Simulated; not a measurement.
## SCF questions for Ni

The cell (1 atom) is Ni as a measured crystal structure (space group Fm-3m). The computed pressure is over 10 GPa in size, so the cell is far from the computed equilibrium volume. Source: COD entry 9013029, which need not be the ambient phase.

```
Ni
1.0
     0.00000    1.78550    1.78550
     1.78550    0.00000    1.78550
     1.78550    1.78550    0.00000
Ni
1
Cartesian
  0.0000 0.0000 0.0000
```

Site labels below count the atoms in this order, from 1.

Method: DFT, r2SCAN, PAW, plane waves, scalar-relativistic (development build ahead of 0.2.0).

| Item | Value |
| --- | --- |
| Plane-wave cutoff | 500 eV |
| k-point mesh | 12×12×12 (Γ-centred) |
| Occupations | Fermi–Dirac smearing, 0.05 eV |
| Valence electrons | 18 |
| Spin | collinear, starting moments Ni1 2.00 μB |

Site moments are integrals over atomic spheres and don't add up to the total.

The starting density is a sum of atomic densities. β is the mixing step of the charge; the magnetisation has a step of its own, which the program sets unless it is named.

r2SCAN tends to overstate moments and magnetic energies in itinerant metals. With one magnetic atom in the cell its copies can only be parallel; orders in a larger cell may lie lower. Only one magnetic start was run, with no search, so the state need not be the lowest.

Default run: converged in 13 iterations, spin-polarised, site moments Ni1 0.83 μB, total 0.75 μB per cell, no gap on the k-mesh. The search for lower states is off, and runs that name a mixer don't switch to direct minimisation.

(1) What happens with linear mixing, β 0.7, Kerker (limit 70 iterations)?

(2) Outcome with k-point mesh 6x6x6 (limit 70 iterations)?

(3) Change to Fermi–Dirac width 0.003 eV, no switch to direct minimisation (limit 70 iterations). Does it converge, and to what?

(4) Rank these settings by the iterations they needed, fewest first.
A. Anderson, β 1.0, history 4, no preconditioner
B. Broyden, β 1.0, history 8, no preconditioner
C. Broyden, β 0.1, history 2, no preconditioner

Results:

(1) Not converged after 70 iterations. The run falls into a cycle of 2 steps and the residual stays around 1e+02 eV: the energy estimate swings by 2.1 eV, as each step overshoots and the next one undoes it.

(2) Converged in 13 iterations: free energy shifted by -4.5 meV/atom, pressure -15.8 GPa against -14.4, moments Ni1 0.72 μB against Ni1 0.83.

(3) Converged in 15 iterations: free energy shifted by +3.3 meV/atom, zero-width estimate shifted by -1.1 meV/atom, pressure -14.5 GPa against -14.4.

(4) B (13), A (31), C (47).

Cost: 7 timed runs behind this (1 unconverged or failed) lasted 0.71 to 9.2 s of wall time each (median 2.6 s), on 2 threads of Intel Xeon 6975P-C (Granite Rapids). Launch command: `dft run input.yaml --threads 2 --pin off --max-ram 5120MiB --backend cpu --events-out ev --progress --plain --runs-dir out`. The hosts were shared with other jobs, which can slow a run.
